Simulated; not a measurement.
## SrTl3 under changes of volume

One of the cells (30.215 Å³/atom); the others are scaled copies at fixed shape and fractional positions:

```
CELL_PARAMETERS angstrom
4.94419 0.00000 0.00000
0.00000 4.94419 0.00000
0.00000 0.00000 4.94419
ATOMIC_POSITIONS crystal
Tl 0.50000 0.50000 0.00000
Tl 0.50000 0.00000 0.50000
Tl 0.00000 0.50000 0.50000
Sr 0.00000 0.00000 0.00000
```

The cell comes from a database or a generator and needn't be the stable form of this composition.

| Item | Value |
| --- | --- |
| Program | unnamed code |
| Functional | PBE |
| Potentials or basis | built-in PAW |
| Cutoff | 420 eV (not typed: the program's choice for these potentials) |
| k mesh | 6 × 6 × 6 |
| Occupations | fermi-dirac, width 0.05 eV |
| Spin | no spin polarisation |

| volume (Å³/atom) | energy over the lowest point (meV/atom) | pressure (GPa) |
| --- | --- | --- |
| 28.402 | 32.19 | 3.7 |
| 29.007 | 19.92 | 2.8 |
| 29.611 | ? | ? |
| 30.215 | 4.77 | 1.3 |
| 30.819 | 1.23 | 0.6 |
| 31.424 | 0.00 | 0.1 |
| 32.028 | 0.80 | -0.4 |

What does the run at 29.611 Å³/atom give?

Energy over the lowest point 10.90 meV/atom; pressure 2.0 GPa.

Worked out: A Birch-Murnaghan fit of order 3 (a polynomial in V^(-2/3)) to the other rows has its minimum at 31.48 Å³/atom with B0 = V·E''(V) = 28 GPa and B' = 4.9. It gives 10.90 meV/atom at 29.611 Å³/atom, against the run's 10.90, and -dE/dV = 2.0 GPa, against 2.0.

Energies are extrapolated to zero smearing.

Cost: 7 timed runs behind this (PBE single point; inputs of 4 atoms) took 1.6 to 2.3 s of wall time each (median 1.9 s), on 2 threads of Intel Xeon at 2.6 GHz (Ice Lake). Launch command: `dft run input.yaml --threads 2 --pin off --max-ram 5120MiB --backend cpu --events-out ev --progress --plain --runs-dir out`. The hosts were shared with other jobs. The program was a development build.
